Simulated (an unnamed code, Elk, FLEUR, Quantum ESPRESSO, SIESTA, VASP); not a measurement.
NaI: 6 runs at one level of theory

```
CELL_PARAMETERS angstrom
0.00000 3.23640 3.23640
3.23640 0.00000 3.23640
3.23640 3.23640 0.00000
ATOMIC_POSITIONS crystal
I 0.50000 0.50000 0.50000
Na 0.00000 0.00000 0.00000
```

Alike in all runs: task band structure; functional LDA; k mesh 7 × 7 × 7; occupations fermi-dirac, width 0.05 eV; no spin polarisation; no spin-orbit coupling. LDA stands for any of its common fits. Pressure is positive in compression and, in plane waves, holds the error of the finite cutoff. Gaps are the smaller of the mesh's and the band path's.

```tsv
program and potentials	plane-wave cutoff (eV)	notes	band gap (eV)	pressure (GPa)
SIESTA, files PseudoDojo sr-lda-0.4.1-standard, DZP (energy shift 0.003 Ry; two zetas on semicore shells)	-	atomic basis; 8 valence electrons an atom on average	3.48	-1.47
FLEUR, all-electron, FLAPW	-	-	3.33	-
unnamed code, all-electron LAPW, scalar-relativistic	-	-	3.33	-1.63
Elk, all-electron APW+lo	-	-	3.33	-
Quantum ESPRESSO, PseudoDojo 0.4.1 SR LDA standard	1197	8 valence electrons an atom on average	3.33	-1.62
VASP, LDA PAW files I, Na_pv, 520 eV	520	7 valence electrons an atom on average	?	?
```

Estimate from the other rows what the run with VASP, LDA PAW files I, Na_pv, 520 eV gave.

Band gap 3.35 eV; pressure -1.62 GPa. The other rows, which needn't bracket it: band gap 3.33 to 3.48; pressure -1.63 to -1.47.

How long it took:

|  | SIESTA | FLEUR | unnamed code | Elk | Quantum ESPRESSO | VASP |
| --- | --- | --- | --- | --- | --- | --- |
| wall time | - | - | 6.6 s | - | - | - |
| run on | 1 thread | 1 thread | 1 thread | 4 threads | 1 thread | 1 core |
| processor | Intel Xeon 6975P-C (Granite Rapids) | Arm Neoverse V1 | Arm Neoverse V1 | Arm Neoverse V2 | Arm Neoverse V1 | Intel Xeon Platinum 8488C (Sapphire Rapids) |
| launch command | `siesta < NaI.fdf > NaI.out 2>&1` | `inpgen -f crystal.txt -profile fastHighL; fleur_MPI; fleur_MPI (bands)` | `dft run input.yaml --threads 1 --pin off --max-ram 3072MiB --backend cpu --events-out ev --progress --plain --runs-dir out` | `OMP_NUM_THREADS=4 elk` | `OMP_NUM_THREADS=1 pw.x -in pw.in > pw.out; OMP_NUM_THREADS=1 pw.x -in bands.in > bands.out` | `mpirun -np 1 vasp_std > vasp.out` |

Each run was timed once on a host shared with other jobs, which can slow it. A time includes anything else that the run computed. The unnamed code was a development build. The version of Quantum ESPRESSO was 7.5.
